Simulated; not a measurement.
# TlBiS2: stress in a strained cell

TlBiS2 is deformed so: equal xx and yy strain of -2 %. What stress and forces result, by LAPW, PAW and all-electron datasets made for the crystal?

Computed with an electronic-structure code (DFT PBEsol, scalar-relativistic, unless a step's input says otherwise).

### Step 1. Starting point

Symmetry: R-3m, No. 166, trigonal system. The conventional cell has a = 4.104 Å, b = 4.104 Å, c = 21.872 Å, α = 90.00°, β = 90.00°, γ = 120.00°. Tl (site symmetry -3m) has 6 S at 3.16 Å as nearest neighbours. Around Bi (site symmetry -3m) lie 6 S at 2.83 Å. S (site symmetry 3m) has 3 Bi at 2.83 Å and 3 Tl at 3.16 Å as nearest neighbours.

Structure file:

```xyz
4
Lattice="2.0520 1.1848 7.2907 -2.0520 1.1848 7.2907 0.0000 -2.3695 7.2907" Properties=species:S:1:pos:R:3 pbc="T T T"
Tl    0.0000    0.0000   10.9360
Bi    0.0000    0.0000    0.0000
S     0.0000    0.0000    5.7392
S     0.0000    0.0000   16.1328
```

Atoms are numbered in the order of the input: Tl1, Bi2, S3, S4.

### Step 2. After the deformation

Space group R-3m before, R-3m after.

### Step 3. All-electron LAPW

input.yaml reads:

```yaml
crystal:
  lattice:
    - [2.0110079689, 1.1610559922, 7.29067]
    - [-2.0110079689, 1.1610559922, 7.29067]
    - [0.0, -2.3221119844, 7.29067]
  atoms:
    - { symbol: Tl, position: [0.5, 0.5, 0.5] }
    - { symbol: Bi, position: [0.0, 0.0, 0.0] }
    - { symbol: S, position: [0.2624, 0.2624, 0.2624] }
    - { symbol: S, position: [0.7376, 0.7376, 0.7376] }
kpoints:
  mp_grid: { grid: [8, 8, 8] }
  band_path:
    path:
      - [0.0, 0.0, 0.0]
      - [0.5, 0.5, 0.5]
      - [0.8164258025, 0.1835741975, 0.5]
      - [0.5, -0.1835741975, 0.1835741975]
      - [0.5, 0.0, 0.0]
      - [0.0, 0.0, 0.0]
      - [0.3417870987, -0.3417870987, 0.0]
      - [0.6582129013, 0.0, 0.3417870987]
      - [0.5, 0.0, 0.5]
    npoints: 5
scf:
  occupations: { method: fermi_dirac, width: 0.03 }
hamiltonian:
  xc: pbesol
  pseudopotentials: { kind: all_electron, lapw: { basis_error: 0.001 } }
output:
  forces: true
  stress: true
  eigenvalues: true
```

Launch:

```sh
> dft run input.yaml --threads 1 --pin off --max-ram 4096MiB --backend cpu --events-out ev --progress --plain --runs-dir out
```

Log:

```text
LAPW: plane waves up to 7.260 Å⁻¹, error target 1.0e-3 eV per atom; small_component_spin mean_spin; S in spheres of 1.221 Å, 14 of its electrons in bands, Dirac shells []; Tl in spheres of 1.581 Å, 35 of its electrons in bands, Dirac shells []; Bi in spheres of 1.571 Å, 37 of its electrons in bands, Dirac shells []
Engine: dft
Pseudopotentials: kind: all_electron
Pseudopotential: Tl, LAPW, valence charge 35, Koelling and Harmon's equation, gaussian nucleus
Pseudopotential: Bi, LAPW, valence charge 37, Koelling and Harmon's equation, gaussian nucleus
Pseudopotential: S, LAPW, valence charge 14, Koelling and Harmon's equation, gaussian nucleus
Functional definition: PBEsol
  exchange = pbesol_x
  correlation = pbesol_c
Crystal: 4 atoms, lattice volume = 102.138 Å³
Basis set: ecut = 200.8379349595192 eV, 671 PW (Γ), FFT grids on a1−a3, a2−a3, a3, exchange–correlation at level 2
Bands: 60, of which v1, the nominal top of the filled ones, is band 50 counted from 1 (49 counted from 0)
Symmetry: 12 space group operations
Space group: R-3m (ITA 166), of the structure as read, at distance tolerance 4.7e-5 Å
k-points: 65 of 512
Non-local potential: Tl, projectors of the file, none
Non-local potential: Bi, projectors of the file, none
Non-local potential: S, projectors of the file, none
Initial density: superposition of atomic densities (chi_scale 0.1, normalization cell, long waves kept (reshape's long-wave potential 0.85 eV rms))
Initial wavefunctions: plane waves of lowest kinetic energy (no species holds an atomic orbital)
Functional: x = pbesol(κ = 0.804, μ = 0.12345679012345678), c = pbesol(β = 0.046)
iter 1 solved again at ethr=2.57e-3 eV; its pass at ethr=1.00e-1 eV (dr2=2.57e0 eV) is discarded
SCF iter   1: F=—  HF=-1157872.825867 eV  |F-HF|=—  |Δ(HF+E_count)|=         —  Δρ=3.33e-2  dr2=2.57e0  ethr=2.57e-3  ⟨swp⟩=2.0  Hψ=24268  notcnv=0
preconditioner: auto → Resta (q_TF=auto, 2.719 Å⁻¹)  ε∞=3.0  [insulator: Δε(μ)=0.628 eV  Ē_g=16.323 eV  σ=0.030 eV  W_gap=1.00  n_scr=36 (ndim 8)  ℏωp=23.2 eV  f_vac=0.085  D(μ)=0.00/eV (n_scr^D=0)  ε∞_Penn≈3.0]
iter 2 solved again at ethr=1.98e-4 eV; its pass at ethr=2.57e-3 eV (dr2=1.98e-1 eV) is discarded
SCF iter   2: F=—  HF=-1157871.984823 eV  |F-HF|=—  |Δ(HF+E_count)|=   8.41e-1  Δρ=1.02e-2  dr2=1.98e-1  ethr=1.98e-4  ⟨swp⟩=2.0  Hψ=20078  notcnv=0
SCF iter   3: F=—  HF=-1157871.961875 eV  |F-HF|=—  |Δ(HF+E_count)|=         —  Δρ=6.20e-3  dr2=7.63e-2  ethr=1.98e-4  ⟨swp⟩=2.0  Hψ=11263  notcnv=0
the basis was enlarged: its passes take 131.4 KiB over the memory plan, 1 of 1 planned eigensolver slots
SCF iter   4: F=—  HF=-1157871.960623 eV  |F-HF|=—  |Δ(HF+E_count)|=   1.25e-3  Δρ=9.83e-4  dr2=1.02e-3  ethr=7.63e-5  ⟨swp⟩=2.0  Hψ=11684  notcnv=0
SCF iter   5: F=—  HF=-1157871.957790 eV  |F-HF|=—  |Δ(HF+E_count)|=   2.83e-3  Δρ=3.99e-4  dr2=1.37e-4  ethr=1.02e-6  ⟨swp⟩=2.0  Hψ=11400  notcnv=0
SCF iter   6: F=—  HF=-1157871.957825 eV  |F-HF|=—  |Δ(HF+E_count)|=   3.57e-5  Δρ=1.34e-4  dr2=2.24e-5  ethr=1.37e-7  ⟨swp⟩=3.0  Hψ=11710  notcnv=0
SCF iter   7: F=—  HF=-1157871.957850 eV  |F-HF|=—  |Δ(HF+E_count)|=   2.42e-5  Δρ=5.01e-5  dr2=4.33e-6  ethr=2.24e-8  ⟨swp⟩=3.0  Hψ=11734  notcnv=0
SCF iter   8: F=—  HF=-1157871.957850 eV  |F-HF|=—  |Δ(HF+E_count)|=   6.27e-7  Δρ=2.18e-5  dr2=6.60e-7  ethr=4.33e-9  ⟨swp⟩=3.0  Hψ=11732  notcnv=0
SCF iter   9: F=-1157871.957851 eV  HF=-1157871.957851 eV  |F-HF|=2.33e-9  |Δ(HF+E_count)|=   1.08e-6  Δρ=5.01e-6  dr2=4.85e-8  ethr=6.60e-10  ⟨swp⟩=3.0  Hψ=11974  notcnv=0
SCF 1 converged in 9 iterations: F = -1157871.957851 eV  dr2 = 4.85e-8
NSCF: frozen V_eff on 41 k-points
SCF converged after 9 iterations
Free energy (F): -1157871.957851 eV
Harris-Foulkes:  -1157871.957851 eV  (|F-HF|=2.33e-9)
Internal energy: -1157871.957775 eV  (E = F + TS)
E sigma→0 (E₀):  -1157871.957813 eV
Entropy (-TS):   -0.000077 eV (-0.019 meV/atom)
Fermi energy:    11.726930 eV
--- Per-component energies (eV) ---
  E_band       = -7064.015449
  E_kinetic    = 1331888.753296
  E_xc         = -22217.590235
  E_electrostatic = -2467543.120836  (all electrons and nuclei)
  E_smearing   = -0.000077  (= −TS)
  E_closure    = 0.000000  (closes the sum)
  E_atoms      = -1157854.670844  (free atoms, spherical and without spin; not in F)
  Σ components = -1157871.957851   (vs F -1157871.957851, Δ=0.00e0)
  Basis errors (estimates in eV, not in F): energy 3.9e-4 per atom: plane waves 3.6e-4 (2.0e-4 summed), levels above the bands 3.1e-127, relativity 1.0e-8, radial functions 2.5e-5, core shells 7.6e-8; eigenvalues (radial functions only) 8.3e-5; not estimated: angular momenta, meshes, grids; target (lapw.basis_error) 1.0e-3; muffin-tin radii S 1.221 Å, Tl 1.581 Å, Bi 1.571 Å
--- Forces (eV/Å), atoms counted from 1 ---
  atom   1  Tl     0.00000000    -0.00000000    -0.00000000
  atom   2  Bi     0.00000000     0.00000000    -0.00000000
  atom   3  S      0.00000000    -0.00000000    -0.25837149
  atom   4  S     -0.00000000     0.00000000     0.25837149
  max |Σ_I F_I| component: 2.31e-18 eV/Å
--- Stress (GPa, compression-positive) ---
        2.069552       0.000000       0.000000
        0.000000       2.069552      -0.000000
        0.000000      -0.000000       1.374839
  P = ⅓ Tr σ = 1.8380 GPa (18.380 kbar)
--- Band table (eV; the first three rows and the last of 65) ---
  k-point 0: bands = ["-193.3576", "-193.3576", "-141.8804", "-138.4147", "-138.4147", "-138.4147", "-138.4147", "-138.4144", "-138.4144", "-137.0222", "-137.0189", "-137.0189", "-137.0177", "-137.0156", "-137.0156", "-137.0153", "-114.4689", "-97.7934", "-97.7929", "-97.7868", "-97.7868", "-97.7850", "-97.7850", "-97.7848", "-80.1000", "-80.0933", "-80.0933", "-59.6691", "-59.6691", "-59.6357", "-11.5227", "-11.5227", "-11.5182", "-11.4975", "-11.4975", "-3.0093", "-1.0121", "0.7282", "0.7282", "0.7634", "0.8392", "0.8392", "2.3332", "6.0710", "9.0197", "9.2207", "9.2207", "9.8335", "9.8335", "11.6530", "11.8867", "13.4850", "13.4850", "17.1224", "18.0390", "18.0390", "18.0782", "18.5138", "18.5138", "19.7513"]
  k-point 1: bands = ["-193.3576", "-193.3576", "-141.8804", "-138.4147", "-138.4147", "-138.4147", "-138.4147", "-138.4144", "-138.4144", "-137.0222", "-137.0189", "-137.0189", "-137.0177", "-137.0156", "-137.0156", "-137.0153", "-114.4689", "-97.7934", "-97.7929", "-97.7868", "-97.7868", "-97.7850", "-97.7850", "-97.7848", "-80.1000", "-80.0933", "-80.0933", "-59.6692", "-59.6691", "-59.6357", "-11.5264", "-11.5181", "-11.5146", "-11.5000", "-11.4971", "-2.8546", "-0.9592", "0.7275", "0.7490", "0.7797", "0.8352", "0.8474", "2.3103", "5.7699", "8.6091", "8.9421", "9.1060", "9.7588", "9.8051", "11.0018", "12.7006", "13.8172", "14.2772", "16.1822", "16.8782", "17.3935", "17.6454", "18.5367", "19.2607", "20.0883"]
  k-point 2: bands = ["-193.3576", "-193.3576", "-141.8804", "-138.4147", "-138.4147", "-138.4147", "-138.4147", "-138.4144", "-138.4144", "-137.0222", "-137.0189", "-137.0189", "-137.0177", "-137.0156", "-137.0156", "-137.0153", "-114.4689", "-97.7934", "-97.7929", "-97.7868", "-97.7868", "-97.7850", "-97.7850", "-97.7848", "-80.1000", "-80.0933", "-80.0933", "-59.6693", "-59.6692", "-59.6357", "-11.5370", "-11.5108", "-11.5099", "-11.5007", "-11.4923", "-2.4075", "-0.8327", "0.7130", "0.7966", "0.8186", "0.8290", "0.8592", "2.0731", "5.5158", "7.2337", "8.4395", "8.9461", "9.6679", "10.0836", "10.5222", "13.5507", "13.7755", "14.4521", "15.8470", "16.3605", "16.8037", "17.0658", "19.0795", "19.5912", "20.1859"]
  k-point 64: bands = ["-193.3576", "-193.3576", "-141.8804", "-138.4147", "-138.4147", "-138.4147", "-138.4147", "-138.4144", "-138.4144", "-137.0222", "-137.0189", "-137.0189", "-137.0177", "-137.0156", "-137.0156", "-137.0153", "-114.4689", "-97.7934", "-97.7929", "-97.7868", "-97.7868", "-97.7850", "-97.7850", "-97.7848", "-80.1000", "-80.0933", "-80.0933", "-59.6691", "-59.6691", "-59.6357", "-11.5227", "-11.5227", "-11.5182", "-11.4975", "-11.4975", "-2.9456", "-1.2220", "0.7280", "0.7280", "0.7634", "0.8392", "0.8392", "2.8778", "5.2846", "9.2783", "9.2783", "9.7308", "9.7308", "9.7852", "10.8537", "12.7902", "13.7665", "13.7665", "15.4484", "16.9868", "16.9868", "18.6314", "18.9793", "19.0276", "19.0276"]
```

It took 1.8 min on 1 thread of Intel Xeon Platinum 8259CL at 2.50GHz (Skylake/Cascade Lake), shared host; peak memory 0.72 GiB.

Result: pressure 1.84 GPa; gap 0.18 eV, indirect from Γ to F; largest force 0.258 eV/Å.

### Step 4. Frozen-core PAW

input.yaml reads:

```yaml
crystal:
  lattice:
    - [2.0110079689, 1.1610559922, 7.29067]
    - [-2.0110079689, 1.1610559922, 7.29067]
    - [0.0, -2.3221119844, 7.29067]
  atoms:
    - { symbol: Tl, position: [0.5, 0.5, 0.5] }
    - { symbol: Bi, position: [0.0, 0.0, 0.0] }
    - { symbol: S, position: [0.2624, 0.2624, 0.2624] }
    - { symbol: S, position: [0.7376, 0.7376, 0.7376] }
kpoints:
  mp_grid: { grid: [8, 8, 8] }
scf:
  occupations: { method: fermi_dirac, width: 0.03 }
hamiltonian:
  xc: pbesol
  pseudopotentials: { kind: paw }
output:
  forces: true
  stress: true
  eigenvalues: true
  efg: { contact_densities: true }
  write_density: true
  write_potential: true
  elf: true
  volumetric_format: npy
```

Launch:

```sh
> dft run input.yaml --threads 1 --pin off --max-ram 4096MiB --backend cpu --events-out ev --progress --plain --runs-dir out
```

Log:

```text
basis.fft_grid_basis auto: the FFT boxes are laid along the combinations [[1, -1, 0], [0, 1, 0], [0, -1, 1]] of the cell's own vectors, 4.022, 7.652 and 4.022 Å long. The dense box has 27×54×27 points. Along the cell's own vectors, as sized, it would have 54×54×54, 4.00 times as many. Of the 12 symmetry operations that the crystal satisfies within crystal.symmetry.tolerance (time reversal apart; of a slab, those that keep its plane) the dense box along the cell's own vectors carries 12, and the one as laid loses 8 of those. basis.fft_grid_basis: typed keeps the cell's own vectors: state it where this run's energies or levels are differenced outside the engine with another run's, or held beside a run that keeps those vectors. Those combinations have planes normal to reciprocal vector 3, as the cell's own vectors have. Each planar average written beside output.write_density, output.write_potential has a row for each plane of the box: 27. The volumetric files lie along those combinations, not along the cell's own vectors: a cube or XSF file states them, and fields.json those of NumPy files.
Tl, Bi: output.efg is read without spin–orbit coupling, which moves field gradients at and beside such atoms by some per cent and up to a factor of two; PAW files take it under magnetization.noncollinear and magnetization.spin_orbit
[... 1 set-up line as earlier in the session ...]
Pseudopotentials: kind: paw
Pseudopotential: Tl, paw, valence charge 13, recommended cutoff 420 eV (normal)
Pseudopotential: Bi, paw, valence charge 15, recommended cutoff 420 eV (normal)
Pseudopotential: S, paw, valence charge 6, recommended cutoff 420 eV (normal)
[... 3 set-up lines as earlier in the session ...]
Crystal: 4 atoms, lattice volume = 102.138 Å³
Basis set: ecut = 420 eV, 1999 PW (Γ), FFT grids on a1−a2, a2, −a2+a3, exchange–correlation on 54×108×54 points (8 copies of the dense FFT grid, shifted against one another)
Bands: 24, of which v1, the nominal top of the filled ones, is band 20 counted from 1 (19 counted from 0)
[... 2 set-up lines as earlier in the session ...]
k-points: 65 of 512
Non-local potential: Tl, projectors of the file, l = 0: 2, l = 1: 2, l = 2: 2, l = 3: 1
Non-local potential: Bi, projectors of the file, l = 0: 2, l = 1: 2, l = 2: 2, l = 3: 2
Non-local potential: S, projectors of the file, l = 0: 2, l = 1: 2, l = 2: 2
PAW form: soft (Blöchl's): semilocal exchange-correlation on the pseudo side does not see the compensation charge
PAW frozen core: Tl, regenerated for the run's functional, and the local potential with it (the file was generated under x = pbe(κ = 0.804, μ = 0.2195149727645171), c = pbe(β = 0.06672455060314922))
PAW frozen core: Bi, regenerated for the run's functional, and the local potential with it (the file was generated under x = pbe(κ = 0.804, μ = 0.2195149727645171), c = pbe(β = 0.06672455060314922))
PAW frozen core: S, regenerated for the run's functional, and the local potential with it (the file was generated under x = pbe(κ = 0.804, μ = 0.2195149727645171), c = pbe(β = 0.06672455060314922))
PAW one-centre angular grid: Tl, 590 points (default); XC on 64 Gauss nodes
PAW one-centre angular grid: Bi, 590 points (default); XC on 64 Gauss nodes
PAW one-centre angular grid: S, 110 points (default); XC on 64 Gauss nodes
Initial density: superposition of atomic densities (neutral atoms: chi_scale 0, normalization atom), corrected by the library's trained network
Initial wavefunctions: pseudopotential atomic-orbital guess
[... 1 set-up line as earlier in the session ...]
SCF iter   1: F=—  HF=-25309.159266 eV  |F-HF|=—  |Δ(HF+E_count)|=         —  Δρ=4.84e-3  dr2=4.38e-2  ethr=1.77e-3  ⟨swp⟩=6.7  Hψ=7742  notcnv=0
preconditioner: auto → Resta (q_TF=auto, 2.334 Å⁻¹)  ε∞=4.9  [insulator: Δε(μ)=0.115 eV  Ē_g=10.176 eV  σ=0.030 eV  W_gap=0.71  n_scr=28 (ndim 8)  ℏωp=20.1 eV  f_vac=0.004  D(μ)=0.05/eV (n_scr^D=0)  ε∞_Penn≈4.9]
SCF iter   2: F=—  HF=-25309.146267 eV  |F-HF|=—  |Δ(HF+E_count)|=   1.30e-2  Δρ=1.57e-3  dr2=3.89e-3  ethr=1.10e-4  ⟨swp⟩=2.2  Hψ=2731  notcnv=0
SCF iter   3: F=—  HF=-25309.145251 eV  |F-HF|=—  |Δ(HF+E_count)|=   1.02e-3  Δρ=4.60e-4  dr2=2.35e-4  ethr=9.72e-6  ⟨swp⟩=2.8  Hψ=2777  notcnv=0
SCF iter   4: F=—  HF=-25309.145257 eV  |F-HF|=—  |Δ(HF+E_count)|=   6.02e-6  Δρ=1.54e-4  dr2=2.63e-5  ethr=5.88e-7  ⟨swp⟩=1.9  Hψ=2138  notcnv=0
SCF iter   5: F=—  HF=-25309.145244 eV  |F-HF|=—  |Δ(HF+E_count)|=   1.37e-5  Δρ=2.51e-5  dr2=7.71e-7  ethr=6.57e-8  ⟨swp⟩=2.1  Hψ=2076  notcnv=0
SCF iter   6: F=-25309.145244 eV  HF=-25309.145244 eV  |F-HF|=1.86e-8  |Δ(HF+E_count)|=   7.80e-7  Δρ=5.78e-6  dr2=3.74e-8  ethr=2.50e-10  ⟨swp⟩=10.6  Hψ=13179  notcnv=0
SCF 1 converged in 6 iterations: F = -25309.145244 eV  dr2 = 3.74e-8
SCF converged after 6 iterations
Free energy (F): -25309.145244 eV
Harris-Foulkes:  -25309.145244 eV  (|F-HF|=1.86e-8)
Internal energy: -25309.145167 eV  (E = F + TS)
E sigma→0 (E₀):  -25309.145206 eV
Entropy (-TS):   -0.000077 eV (-0.019 meV/atom)
Fermi energy:    8.675915 eV
--- Per-component energies (eV) ---
  E_band       = -113.009595
  E_kinetic    = 847.315593
  E_local      = -2758.614036  (includes V_loc(G=0)·N_el)
  E_nonlocal   = 942.047088
  E_hartree    = 943.410671
  E_xc         = -573.178818
  E_vxc        = -463.025108  (∫ρ·V_xc dr)
  E_paw        = -21692.953125  (= ΣΔE_a)
  E_vpaw       = -567.554158  (= ΣTr[D̂ρ^β])
  E_aug_tail   = -0.000415  (compensation charges beyond the density's cutoff)
  E_ewald      = -3017.424040
  E_core_change = 0.251916  (= ΣΔE_core)
  E_smearing   = -0.000077  (= −TS)
  E_closure    = 0.000000  (closes the sum)
  Σ components = -25309.145244   (vs F -25309.145244, Δ=0.00e0)
--- Forces (eV/Å), atoms counted from 1 ---
  atom   1  Tl     0.00000000    -0.00000000    -0.00000000
  atom   2  Bi     0.00000000     0.00000000    -0.00000000
  atom   3  S      0.00000000     0.00000000    -0.25673755
  atom   4  S      0.00000000     0.00000000     0.25673755
  max |Σ_I F_I| component: 1.11e-16 eV/Å
--- Stress (GPa, compression-positive) ---
        2.054564       0.000000       0.000000
        0.000000       2.054564      -0.000000
        0.000000      -0.000000       1.357933
  P = ⅓ Tr σ = 1.8224 GPa (18.224 kbar)
--- PAW observables at the nuclei: V_zz in 10²¹ V/m², potentials from the cell's mean, atoms counted from 1 ---
  atom   1  Tl V_zz =    -8.147409   η = 0.0000   by run symmetry: allowed
            electrostatic potential = -17132.466177 V   contact ρ = 15264812.140800 e/Å³
  atom   2  Bi V_zz =    +2.127467   η = 0.0000   by run symmetry: allowed
            electrostatic potential = -17828.739069 V   contact ρ = 17884306.208526 e/Å³
  atom   3  S  V_zz =    -0.077882   η = 0.0000   by run symmetry: allowed
            electrostatic potential = -1636.538713 V   contact ρ = 19704.061021 e/Å³
  atom   4  S  V_zz =    -0.077882   η = 0.0000   by run symmetry: allowed
            electrostatic potential = -1636.538713 V   contact ρ = 19704.061021 e/Å³
--- Band table (eV; the first three rows and the last of 65) ---
  k-point 0: bands = ["-14.5626", "-14.5626", "-14.5592", "-14.5380", "-14.5380", "-6.0610", "-4.0629", "-2.3216", "-2.3216", "-2.2820", "-2.2071", "-2.2071", "-0.7173", "3.0190", "5.9693", "6.1700", "6.1700", "6.7828", "6.7828", "8.6020", "8.8358", "10.4343", "10.4343", "14.0727"]
  k-point 1: bands = ["-14.5664", "-14.5580", "-14.5556", "-14.5405", "-14.5376", "-5.9063", "-4.0100", "-2.3221", "-2.3007", "-2.2658", "-2.2112", "-2.1989", "-0.7404", "2.7178", "5.5580", "5.8913", "6.0561", "6.7081", "6.7545", "7.9511", "9.6497", "10.7665", "11.2262", "13.1316"]
  k-point 2: bands = ["-14.5771", "-14.5510", "-14.5507", "-14.5412", "-14.5325", "-5.4591", "-3.8833", "-2.3364", "-2.2525", "-2.2271", "-2.2180", "-2.1875", "-0.9778", "2.4638", "4.1828", "5.3887", "5.8960", "6.6173", "7.0328", "7.4717", "10.4993", "10.7248", "11.4017", "12.7963"]
  k-point 64: bands = ["-14.5626", "-14.5626", "-14.5592", "-14.5380", "-14.5380", "-5.9974", "-4.2727", "-2.3217", "-2.3217", "-2.2821", "-2.2071", "-2.2071", "-0.1726", "2.2327", "6.2276", "6.2276", "6.6800", "6.6800", "6.7331", "7.8049", "9.7381", "10.7158", "10.7158", "12.3996"]
```

Run time: 20 s. Hardware: 1 thread of Intel Xeon Platinum 8259CL at 2.50GHz (Skylake/Cascade Lake), shared host; peak memory 0.59 GiB.

In short: pressure 1.82 GPa; gap on the k mesh 0.18 eV; largest force 0.257 eV/Å; Vzz Tl1 -8.15 (η = 0.00), Bi2 2.13 (η = 0.00), S3 -0.08 (η = 0.00) (10²¹ V/m²).

The fields are shown in the conventional cell of this run's space group, carried over from its grid by interpolation.

Density in a lattice plane of the grid's cell (edges 4.02 and 21.87 Å, at 0.000 of the third edge), which holds Tl and Bi and S.

Ten even steps from ' ' (0.02 e/Å³) to '@' (8.39 e/Å³):
```
            
            
            
            
  ..      ..
            
            
            
            
@@::      ::
            
            
            
            
  ..      ..
            
            
            
            
@@--      --
```
Columns run along the first of these edges and rows up along the second, over one cell in 6 and 20 even steps from the bottom left corner. Atoms in the plane (fractional): Tl at (1.00, 0.50), Bi at (0.00, 0.00), S at (1.00, 0.26), S at (0.00, 0.74).

ELF in the same plane.

Ten even steps from ' ' (0.02) to '@' (0.84):
```
==--==##==--
    --++--  
    ::--::  
**--..--..--
::@@++  ++@@
@@%%::::::%%
    ::--::  
  ..**%%**..
==--..--..--
  ----  ----
==--..--..--
  ..**%%**..
    ::--::  
@@%%::::::%%
::@@++  ++@@
**--..--..--
    ::--::  
    --++--  
==--==##==--
##==::  ::==
```
Columns run along the first of these edges and rows up along the second, over one cell in 6 and 20 even steps from the bottom left corner. Atoms in the plane (fractional): Tl at (1.00, 0.50), Bi at (0.00, 0.00), S at (1.00, 0.26), S at (0.00, 0.74).

Both are smooth fields of the valence electrons: close to the nuclei they are not physical.

The highest ELF values outside the cores: 0.88 in the shell around S, 0.8 Å from S.

[end of part 1 of 2]
